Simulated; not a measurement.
BiTeBr under several functionals and dispersion corrections (calculated)

Starting cell:

```yaml
crystal:
  lattice:
    - [4.31504, 0.00000, 0.00000]
    - [-2.15752, 3.73694, 0.00000]
    - [0.00000, 0.00000, 6.79069]
  atoms:
    - { symbol: Bi, position: [0.00000, 0.00000, 0.00611] }
    - { symbol: Br, position: [0.66667, 0.33333, 0.73063] }
    - { symbol: Te, position: [0.33333, 0.66667, 0.26325] }
```

Plane waves and PAW, scalar-relativistic (no spin–orbit coupling), 6×6×4 k-mesh. No spin polarisation. In the setting of the table the starting cell (space group P3m1) has 4.315 × 4.315 × 6.791 Å, angles 90.0 / 90.0 / 120.0°. Each functional was followed to zero pressure with shape and atoms relaxed, then fitted over four more volumes within ±4 % of it.

Question: What cell, stiffness and gap does each give?

Answer: 
```
       functional  V0 (Å³/atom)                                                  cell  B0 (GPa)  B′ from the pressures  gap on the mesh  cutoff (eV)
    BLYP + D3(BJ)         33.84  4.308 × 4.308 × 6.318 Å, angles 90.0 / 90.0 / 120.0°        30                      –          0.99 eV          420
rPW86-PBE + rVV10         35.62  4.364 × 4.364 × 6.481 Å, angles 90.0 / 90.0 / 120.0°        25                      –          0.92 eV          420
```

The volumes span 5.3 %, from BLYP + D3(BJ) to rPW86-PBE + rVV10; the larger cell is the softer one (25 against 30 GPa). B′ is left blank where a third-order fit to these five points leaves it in doubt. Of 5 runs of this kind 3 are left out: 3 are in doubt (a loose fit, a gap or moment that comes and goes along the fit, no cell at zero pressure, a state that may not be the lowest or a known fault).

Caveats: gaps at these levels are rough, and mostly too small; the structure was taken from the Materials Project database, whose cells are computed, and wasn't matched to a measured crystal.

Points behind the fit for BLYP + D3(BJ):

| V (Å³/atom) | E − Emin (meV/atom) | P (GPa) |
| --- | --- | --- |
| 32.487 | 5.68 | 1.41 |
| 33.164 | 1.36 | 0.66 |
| 33.841 | 0.00 | 0.01 |
| 34.517 | 1.21 | -0.58 |
| 35.194 | 4.53 | -1.04 |

Run times: 12 of the runs behind this (inputs of 3 atoms) took 6.7 to 14 s of wall time each (median 8.8 s), on 4 threads of Arm Neoverse V1. Launch command: `dft run input.yaml --threads 4 --pin off --max-ram 8192MiB --backend cpu --events-out ev --progress --plain --runs-dir out`. The hosts were shared with other jobs. The program was a development build.
